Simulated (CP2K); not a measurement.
SnAs:

```
Sn As
1.0
     4.01707    0.00000    0.00000
     2.00854    3.47889    0.00000
     2.00854    1.15963    3.27993
Sn As
1 1
Cartesian
  0.0000 0.0000 0.0000
  4.0171 2.3193 1.6400
```

```yaml
Program: CP2K 2026.2
Task: single point
Functional: PBE
Potentials_or_basis: POTENTIAL_UZH Sn GTH-PBE-q4, As GTH-PBE-q5; TZVP-MOLOPT-PBE-GTH basis
Density_cutoff: 6123 eV
k_mesh: 8 × 8 × 8
Occupations: fermi-dirac, width 0.05 eV
Spin: no spin polarisation
```

On this cell: pressure 6.1 GPa; largest force zero by symmetry; band gap on the k mesh none (metal or under the smearing width).

The same run follows on a disturbed copy (atoms moved at random, drawn with an rms of 0.05 Å):

```xyz
2
Lattice="4.0171 0.0000 0.0000 2.0085 3.4789 0.0000 2.0085 1.1596 3.2799" Properties=species:S:1:pos:R:3 pbc="T T T"
Sn    0.0411    0.0005   -0.0097
As    4.0203    2.2936    1.6129
```

Q: What does the disturbed cell give?

A: The energy (extrapolated to zero smearing) moves by +1.2 meV/atom; pressure 6.1 GPa; largest force 0.101 eV/Å; band gap on the k mesh none (metal or under the smearing width).

Forces in eV/Å, atoms in the order of the input:
```
Sn  -0.078 -0.054 -0.035
As   0.078  0.054  0.035
```

Caveats: the basis of atomic orbitals isn't converged, which shifts pressures, moduli and gaps.

Timing: of two timed runs behind this (PBE single point; inputs of 2 atoms), the shorter needed 16 s of wall time and the longer 22 s, on one thread of AMD EPYC 9R45 (Zen 5). Launch command: `OMP_NUM_THREADS=1 cp2k.psmp -i snas_scf.inp -o snas_scf.out`. The hosts were shared with other jobs.
